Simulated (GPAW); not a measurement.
# CuS (F-43m) in GPAW: convergence with plane-wave cutoff (eV)

Aim: find how far plane-wave cutoff (eV) must go before the results for CuS settle, at PBEsol. This setting moves, with any that are tied to it; all else stays.

Everything below comes from runs of GPAW 26.7.0. Logs are shortened: lines on timing, memory, paths and dates and some standing lists are left out, and cuts for length are marked. The log counts tension as positive stress, the text compression.

## (1) The crystal as given

Symmetry: F-43m, No. 216, cubic system. Conventional cell: a = 5.160 Å, b = 5.160 Å, c = 5.160 Å, α = 90.00°, β = 90.00°, γ = 90.00°. Cu (site symmetry -43m) has 4 S at 2.23 Å as nearest neighbours. S (site symmetry -43m) has 4 Cu at 2.23 Å as nearest neighbours.

Measurements of this composition are mostly on another form, of space group No. 194.

## (2) With plane-wave cutoff (eV) 200

run.py

```python
from ase import Atoms
from ase.dft.bandgap import bandgap
from ase.io import write
from ase.units import GPa
from gpaw import GPAW, PW, setup_paths

setup_paths.insert(0, '.')

atoms = Atoms(['Cu', 'S'],
              cell=[[0.0, 2.5800301133, 2.5800301133],
                    [2.5800301133, 0.0, 2.5800301133],
                    [2.5800301133, 2.5800301133, 0.0]],
              scaled_positions=[[0.75, 0.75, 0.75],
                                [0.0, 0.0, 0.0]],
              pbc=True)

calc = GPAW(mode=PW(200),
            xc='PBEsol',
            kpts={'size': (9, 9, 9), 'gamma': True},
            occupations={'name': 'fermi-dirac', 'width': 0.05},
            nbands=19,
            convergence={'density': 1e-05, 'energy': 1e-05},
            maxiter=100,
            txt='gpaw.txt')
atoms.calc = calc
energy = atoms.get_potential_energy()
forces = atoms.get_forces()
stress = atoms.get_stress()
calc.write('gs.gpw')
write('result.traj', atoms)
print(f'Energy: {energy:.6f} eV')
print('Forces (eV/A):')
print(forces.round(4))
print('Stress (GPa):', (stress / GPa).round(3))
print('Fermi level:', round(calc.get_fermi_level(), 4), 'eV')
print(f'Gap: {bandgap(calc)[0]:.4f} eV, direct: {bandgap(calc, direct=True)[0]:.4f} eV')
```

Potentials or basis: PAW data sets generated in the run's folder for this functional, pw.

Command:

```sh
gpaw-setup -f PBEsol Cu S
OMP_NUM_THREADS=1 python run.py
```

It took 9.8 s on 1 thread of Arm Neoverse V1, shared host; peak memory 0.12 GiB.

Results:

- Free energy: -6.6111 eV
- Pressure: -64.8 GPa
- Band gap on the k mesh: none (metal or under the smearing width)

## (3) With plane-wave cutoff (eV) 250

run.py, as its differences from that of step 2:

```diff
@@ -16,3 +16,3 @@
 
-calc = GPAW(mode=PW(200),
+calc = GPAW(mode=PW(250),
             xc='PBEsol',
```

Potentials or basis: PAW data sets generated in the run's folder for this functional, pw.

Command:

```sh
gpaw-setup -f PBEsol Cu S
OMP_NUM_THREADS=1 python run.py
```

Run time: 11 s. Hardware: 1 thread of Arm Neoverse V1, shared host; peak memory 0.12 GiB.

Results:

| Property | Result |
| --- | --- |
| Free energy | -8.5756 eV |
| Pressure | -7.3 GPa |
| Band gap on the k mesh | none (metal or under the smearing width) |

## (4) With plane-wave cutoff (eV) 300

run.py, as its differences from that of step 3:

```diff
@@ -16,3 +16,3 @@
 
-calc = GPAW(mode=PW(250),
+calc = GPAW(mode=PW(300),
             xc='PBEsol',
```

Command:

```sh
gpaw-setup -f PBEsol Cu S
OMP_NUM_THREADS=1 python run.py
```

Run time: 11 s. Hardware: 1 thread of Arm Neoverse V1, shared host; peak memory 0.13 GiB.

Results:

* Free energy: -8.6943 eV
* Pressure: -1.2 GPa
* Band gap on the k mesh: none (metal or under the smearing width)

## (5) With plane-wave cutoff (eV) 350

run.py, as its differences from that of step 4:

```diff
@@ -16,3 +16,3 @@
 
-calc = GPAW(mode=PW(300),
+calc = GPAW(mode=PW(350),
             xc='PBEsol',
```

Command:

```sh
gpaw-setup -f PBEsol Cu S
OMP_NUM_THREADS=1 python run.py
```

Run time: 12 s. Hardware: 1 thread of Arm Neoverse V1, shared host; peak memory 0.13 GiB.

Results:

```yaml
Free_energy: -8.7478 eV
Pressure: -3.0 GPa
Band_gap_on_the_k_mesh: none (metal or under the smearing width)
```

## (6) With plane-wave cutoff (eV) 400

run.py, as its differences from that of step 5:

```diff
@@ -16,3 +16,3 @@
 
-calc = GPAW(mode=PW(350),
+calc = GPAW(mode=PW(400),
             xc='PBEsol',
```

Potentials or basis: PAW data sets generated in the run's folder for this functional, pw.

Command:

```sh
gpaw-setup -f PBEsol Cu S
OMP_NUM_THREADS=1 python run.py
```

Wall time 17 s (1 thread of Arm Neoverse V1, shared host); peak memory 0.13 GiB.

What came out:

| Quantity | Value |
| --- | --- |
| Free energy | -8.8612 eV |
| Pressure | -3.5 GPa |
| Band gap on the k mesh | none (metal or under the smearing width) |

## (7) With plane-wave cutoff (eV) 500

run.py, as its differences from that of step 6:

```diff
@@ -16,3 +16,3 @@
 
-calc = GPAW(mode=PW(400),
+calc = GPAW(mode=PW(500),
             xc='PBEsol',
```

Command:

```sh
gpaw-setup -f PBEsol Cu S
OMP_NUM_THREADS=1 python run.py
```

Run time: 16 s. Hardware: 1 thread of Arm Neoverse V1, shared host; peak memory 0.14 GiB.

The run converged. Its results:

| Item | Value |
| --- | --- |
| Free energy | -8.9911 eV |
| Pressure | -1.3 GPa |
| Band gap on the k mesh | none (metal or under the smearing width) |

## (8) With plane-wave cutoff (eV) 600

run.py, as its differences from that of step 7:

```diff
@@ -16,3 +16,3 @@
 
-calc = GPAW(mode=PW(500),
+calc = GPAW(mode=PW(600),
             xc='PBEsol',
```

Command:

```sh
gpaw-setup -f PBEsol Cu S
OMP_NUM_THREADS=1 python run.py
```

It took 23 s on 1 thread of Arm Neoverse V1, shared host; peak memory 0.15 GiB.

It converged, with:

- Free energy: -9.0045 eV
- Pressure: -0.8 GPa
- Band gap on the k mesh: none (metal or under the smearing width)

## (9) With plane-wave cutoff (eV) 800

run.py, as its differences from that of step 8:

```diff
@@ -16,3 +16,3 @@
 
-calc = GPAW(mode=PW(600),
+calc = GPAW(mode=PW(800),
             xc='PBEsol',
```

Potentials or basis: PAW data sets generated in the run's folder for this functional, pw.

Command:

```sh
gpaw-setup -f PBEsol Cu S
OMP_NUM_THREADS=1 python run.py
```

It took 28 s on 1 thread of Arm Neoverse V1, shared host; peak memory 0.17 GiB.

It converged, with:

```
Free energy            : -9.0402 eV
Pressure               : -1.0 GPa
Band gap on the k mesh : none (metal or under the smearing width)
```

## (10) With plane-wave cutoff (eV) 1000

run.py, as its differences from that of step 9:

```diff
@@ -16,3 +16,3 @@
 
-calc = GPAW(mode=PW(800),
+calc = GPAW(mode=PW(1000),
             xc='PBEsol',
```

Potentials or basis: PAW data sets generated in the run's folder for this functional, pw.

Command:

```sh
gpaw-setup -f PBEsol Cu S
OMP_NUM_THREADS=1 python run.py
```

gpaw.txt:

```text
__  _  _
 | _ |_)|_||  |
 |__||  | ||/\| - 26.7.0

Input parameters:
  mode=PW(ecut=1000.0),
  convergence={'density': 1e-05, 'energy': 1e-05},
  kpts=MonkhorstPack(size=(9, 9, 9), gamma=True),
  maxiter=100,
  nbands=19,
  occupations=Occupations(name='fermi-dirac', width=0.05),
  xc=XC(name='PBEsol')

Diagonalizing LCAO Hamiltonian
Converting LCAO to pw mode

                   Cu

       S

Atoms  # Å, Bohr magnetons
|   | symbol |        x |        y |        z |    initial magnetic moments |
|---|--------|----------|----------|----------|-----------------------------|
| 0 |     Cu | 3.870045 | 3.870045 | 3.870045 | ( 0.0000,  0.0000,  0.0000) |
| 1 |      S | 0.000000 | 0.000000 | 0.000000 | ( 0.0000,  0.0000,  0.0000) |

Unit cell  # Å
| periodic |        x |        y |        z |  lengths |    angles |
|----------|----------|----------|----------|----------|-----------|
|      yes | 0.000000 | 2.580030 | 2.580030 | 3.648714 | 60.000000 |
|      yes | 2.580030 | 0.000000 | 2.580030 | 3.648714 | 60.000000 |
|      yes | 2.580030 | 2.580030 | 0.000000 | 3.648714 | 60.000000 |

Number of symmetries: 24
Symmetry operations  # r_c * U_cc + t_c -> r_c
|    | kind |            matrix            |
|----|------|------------------------------|
|  0 |  E   |  1, 0, 0,  0, 1, 0,  0, 0, 1 |
|  1 |  σ   |  1, 0, 0,  0, 0, 1,  0, 1, 0 |
|  2 |  σ   |  1, 0,-1,  0, 1,-1,  0, 0,-1 |
|  3 |  C3  |  1, 0,-1,  0, 0,-1,  0, 1,-1 |
|  4 |  C3  |  1,-1, 0,  0,-1, 1,  0,-1, 0 |
|  5 |  σ   |  1,-1, 0,  0,-1, 0,  0,-1, 1 |
|  6 |  σ   |  0, 1, 0,  1, 0, 0,  0, 0, 1 |
|  7 |  C3  |  0, 1, 0,  0, 0, 1,  1, 0, 0 |
|  8 |  C2  |  0, 1,-1,  1, 0,-1,  0, 0,-1 |
|  9 |  S4  |  0, 1,-1,  0, 0,-1,  1, 0,-1 |
| 10 |  C3  |  0, 0, 1,  1, 0, 0,  0, 1, 0 |
| 11 |  σ   |  0, 0, 1,  0, 1, 0,  1, 0, 0 |
| 12 |  S4  |  0, 0,-1,  1, 0,-1,  0, 1,-1 |
| 13 |  C3  |  0, 0,-1,  0, 1,-1,  1, 0,-1 |
| 14 |  S4  |  0,-1, 1,  1,-1, 0,  0,-1, 0 |
| 15 |  C2  |  0,-1, 1,  0,-1, 0,  1,-1, 0 |
| 16 |  C3  |  0,-1, 0,  1,-1, 0,  0,-1, 1 |
| 17 |  S4  |  0,-1, 0,  0,-1, 1,  1,-1, 0 |
| 18 |  S4  | -1, 1, 0, -1, 0, 1, -1, 0, 0 |
| 19 |  C3  | -1, 1, 0, -1, 0, 0, -1, 0, 1 |
| 20 |  C3  | -1, 0, 1, -1, 1, 0, -1, 0, 0 |
| 21 |  S4  | -1, 0, 1, -1, 0, 0, -1, 1, 0 |
| 22 |  σ   | -1, 0, 0, -1, 1, 0, -1, 0, 1 |
| 23 |  C2  | -1, 0, 0, -1, 0, 1, -1, 1, 0 |

BZ-sampling:
  Number of BZ points: 729
  Number of IBZ points: 35

  Monkhorst-Pack size: [9, 9, 9]
  Monkhorst-Pack shift: [0, 0, 0]

K-points  # in reciprocal-cell coordinates
|     |                                coordinates |     weight |
|-----|--------------------------------------------|------------|
|   0 | (  0.00000000,   0.00000000,   0.00000000) | 0.00137174 |
|   1 | (  0.11111111,   0.11111111,   0.00000000) | 0.00823045 |
|   2 | (  0.11111111,   0.11111111,   0.11111111) | 0.01097394 |
|   3 | (  0.22222222,   0.11111111,   0.11111111) | 0.01646091 |
|   4 | (  0.22222222,   0.22222222,   0.00000000) | 0.00823045 |
|   5 | (  0.22222222,   0.22222222,   0.11111111) | 0.03292181 |
|   6 | (  0.22222222,   0.22222222,   0.22222222) | 0.01097394 |
|   7 | (  0.33333333,   0.22222222,   0.11111111) | 0.03292181 |
|   8 | (  0.33333333,   0.22222222,   0.22222222) | 0.03292181 |
|   9 | (  0.33333333,   0.33333333,  -0.33333333) | 0.01646091 |
| ... |                                            |            |
|  34 | (  0.44444444,   0.44444444,   0.44444444) | 0.01097394 |

Plane wave coefficients: 2489
Cutoff: 1000.0 eV

Spin-components: 1 (collinear spins)
Bands:           19
Projectors:      11
Spin-degeneracy: 2
Datatype:        complex128

Parallelization:
  kpt:    1
  domain: 1
  band:   1

Density:
  Valence electrons: 17.0
  Components: 1
  Grid points: [27 27 27]
  Charge: 0.0  # |e|

Potential:
  Grid points: [27 27 27]

species:
  Cu:
    name:    Copper
    Z:       29.0
    valence: 11
    core:    18
    charge:  0.0  # [|e|]
    compensation charges:
      type: gauss
      rc: 0.33  # [Å]
      lmax: 2
    cutoffs:
      filter: 2.06  # [Å]
      core: 2.43  # [Å]
    projectors
    | kind |    occ | energy [eV] | rcut [Å] |
    |------|--------|-------------|----------|
    |   4s |  1.000 |      -4.607 |    1.164 |
    |   4p |  0.000 |      -0.637 |    1.164 |
    |   3d | 10.000 |      -5.060 |    1.058 |
    |    s |        |      22.604 |    1.164 |
    |    p |        |      26.574 |    1.164 |
    |    d |        |      22.151 |    1.058 |

    Using partial waves for Cu as LCAO basis

  S:
    name:    Sulfur
    Z:       16.0
    valence: 6
    core:    10
    charge:  0.0  # [|e|]
    compensation charges:
      type: gauss
      rc: 0.24  # [Å]
      lmax: 2
    cutoffs:
      filter: 1.77  # [Å]
      core: 1.66  # [Å]
    projectors
    | kind |    occ | energy [eV] | rcut [Å] |
    |------|--------|-------------|----------|
    |   3s |  2.000 |     -17.192 |    0.974 |
    |   3p |  4.000 |      -6.978 |    0.979 |
    |    s |        |      10.020 |    0.974 |
    |    p |        |      20.234 |    0.979 |
    |    d |        |       0.000 |    0.900 |

    Using partial waves for S as LCAO basis

Reference energy: -55824.679820  # eV

eigensolver:
  PPCG
  Converge bands: occupied
  niter=2

density mixing:
  MSR1-Mixer
  Pratt-step length: 0.05
  Maximum mixing coefficient: 0.75
  Old densities: 10
  SVD Regularization: 0.005
  Good broyden scale: 1.0
  Trust region scale: 1.0
  Backstep threshold: 4.0
  History deletion threshold: 6.0
  Fourier metric: weight=20.0, sigma=0.015

occupation numbers:
  Fermi-Dirac:
    width: 0.0500  # eV

poisson solver:
  ecut: 8000.0  # eV

xc functional:
  name: PBEsol with 2 nearest neighbor stencil

convergence criteria:
- Maximum integral of absolute [dens]ity change: 1e-05 electrons / valence electron
- Maximum [total energy] change in last 3 cyles: 1e-05 eV / valence electron
- Maximum integral of absolute [eigenst]ate change: 4e-08 eV^2 / valence electron
maximum number of iterations: 100

SCF iterations
|iter     | |      energy | eigst |  dens |
|---------|-|-------------|-------|-------|
|iter:   1| |  -10.930977 | +0.45 |       |
|iter:   2| |   -9.981987 | -1.50 | -0.90 |
|iter:   3| |   -9.074467 | -1.29 | -1.04 |
|iter:   4| |   -9.060914 | -3.56 | -1.59 |
|iter:   5| |   -9.046223 | -3.26 | -1.72 |
|iter:   6| |   -9.046072 | -5.02 | -2.76 |
|iter:   7| |   -9.046072c| -6.54 | -3.36 |
|iter:   8| |   -9.046076c| -6.71 | -3.70 |
|iter:   9| |   -9.046076c| -7.97c| -4.88 |
|iter:  10| |   -9.046076c| -7.91c| -5.12c|

Converged in 10 steps
Energy contributions relative to reference atoms: (reference = -55824.679820)

Energy contributions:
  Kinetic:         -10.091338
  Coulomb:           6.651427
  Zero:              0.214105
  External:          0.000000
  Xc:               -5.812992
  Entropy:          -0.014554
  Spinorbit:         0.000000
  ----------------------------
  Free energy:      -9.053353
  Extrapolated:     -9.046076

dipole moment: (-13.851621, -13.851621, -13.851621)  # |e|*Ang

Fermi level: 4.962
Eigenvalues  # (at kpt = [0.000, 0.000, 0.000])
| band index |      eig [eV] | occ [0-2] |
|------------|---------------|-----------|
|          0 |        -8.937 |     2.000 |
|          1 |         0.705 |     2.000 |
|          2 |         0.705 |     2.000 |
|          3 |         0.705 |     2.000 |
|          4 |         2.310 |     2.000 |
|          5 |         2.310 |     2.000 |
|          6 |         6.269 |     0.000 |
|          7 |         6.269 |     0.000 |
|          8 |         6.269 |     0.000 |
|          9 |         8.400 |     0.000 |
|         10 |        12.135 |     0.000 |
|         11 |        12.135 |     0.000 |
|         12 |        12.135 |     0.000 |
|         13 |        17.424 |     0.000 |
|        ... |               |           |
|         18 |        20.672 |     0.000 |

No gap
No difference between direct/indirect transitions

Forces  # eV/Ang
|        x |        y |        z |
|----------|----------|----------|
|  0.00000 | -0.00000 | -0.00000 |  # Cu   0
| -0.00000 |  0.00000 |  0.00000 |  # S    1

Stress tensor  # eV/Ang^3
|         x |         y |        z |
|-----------|-----------|----------|
|  0.004429 | -0.000000 | 0.000000 |
| -0.000000 |  0.004429 | 0.000000 |
|  0.000000 |  0.000000 | 0.004429 |

# Writing to gs.gpw (mode='')
```

Wall time 38 s (1 thread of Arm Neoverse V1, shared host); peak memory 0.19 GiB.

Results:

* Free energy: -9.0534 eV
* Pressure: -0.7 GPa
* Band gap on the k mesh: none (metal or under the smearing width)

## (11) Summary

```
plane-wave cutoff (eV)  energy less the tightest run, at zero smearing (meV/atom)  pressure (GPa)  SCF cycles  CPU time (s)  peak memory (GiB)
                   200                                                    1221.16          -64.80          10           9.8               0.12
                   250                                                     238.88           -7.31          10            11               0.12
                   300                                                     179.54           -1.24          10            11               0.13
                   350                                                     152.80           -2.95          10            12               0.13
                   400                                                      96.09           -3.52          10            17               0.13
                   500                                                      31.12           -1.31          10            16               0.14
                   600                                                      24.41           -0.82          10            23               0.15
                   800                                                       6.60           -1.04          10            28               0.17
                  1000                                                       0.00           -0.71          10            38               0.19
```

Not settled before the last step: the energy (to 1 meV/atom), the pressure (to 0.1 GPa). The tightest run that finished is the yardstick and may itself not be fully converged.

Caveats: with these Cu and Au data sets, volumes or pressures lay over 1.5 % or 2 GPa off other programs in two to four cells of ten; the run has no spin polarisation.
